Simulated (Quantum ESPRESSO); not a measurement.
# ZrSiS in Quantum ESPRESSO: convergence with smearing width

The system is ZrSiS.

```
Zr S Si
1.0
     3.54400    0.00000    0.00000
     0.00000    3.54400    0.00000
     0.00000    0.00000    8.05500
Zr S Si
2 2 2
Cartesian
  1.7720 0.0000 5.8600
  0.0000 1.7720 2.1950
  1.7720 0.0000 3.0448
  0.0000 1.7720 5.0102
  1.7720 1.7720 0.0000
  0.0000 0.0000 0.0000
```

| Property | Result |
| --- | --- |
| Program | Quantum ESPRESSO 7.5 |
| Task | single point |
| Functional | LDA |
| Potentials or basis | GBRV 1.5 LDA |
| Cutoff | 612 eV |
| Density cutoff | 4898 eV |
| k mesh | 8 × 8 × 4 |
| Occupations | cold, width 0.5 eV |
| Spin | no spin polarisation |

These are the settings of the first run; the series varies smearing width, with any setting tied to it.

Hardware: 1 thread of Arm Neoverse V1 (shared host).

The values tried are 0.5 eV, 0.3 eV, 0.2 eV, 0.136 eV, 0.1 eV, 0.05 eV, 0.025 eV, 0.01 eV, loosest first. From which on does the largest force stay within 0.005 eV/Å of the tightest run that finished?

From 0.05 eV on.

| smearing width | energy less the tightest run, at zero smearing (meV/atom) | largest force (eV/Å) | SCF cycles | CPU time (s) | peak memory (GiB) |
| --- | --- | --- | --- | --- | --- |
| 0.5 eV | -1.70 | 0.214 | 10 | 130 | 0.39 |
| 0.3 eV | -0.65 | 0.231 | 10 | 130 | 0.39 |
| 0.2 eV | -0.18 | 0.239 | 10 | 130 | 0.39 |
| 0.136 eV | -0.19 | 0.249 | 10 | 130 | 0.39 |
| 0.1 eV | -0.21 | 0.259 | 10 | 130 | 0.39 |
| 0.05 eV | -0.12 | 0.262 | 10 | 130 | 0.39 |
| 0.025 eV | -0.03 | 0.262 | 10 | 130 | 0.39 |
| 0.01 eV | 0.00 | 0.265 | 10 | 130 | 0.39 |

Against the tightest run, the energy stays within 1 meV/atom from 0.3 eV on. Narrower smearing needs a denser k mesh, so at a fixed mesh the narrowest width isn't the most accurate. The tightest run that finished is the yardstick and may itself not be fully converged.
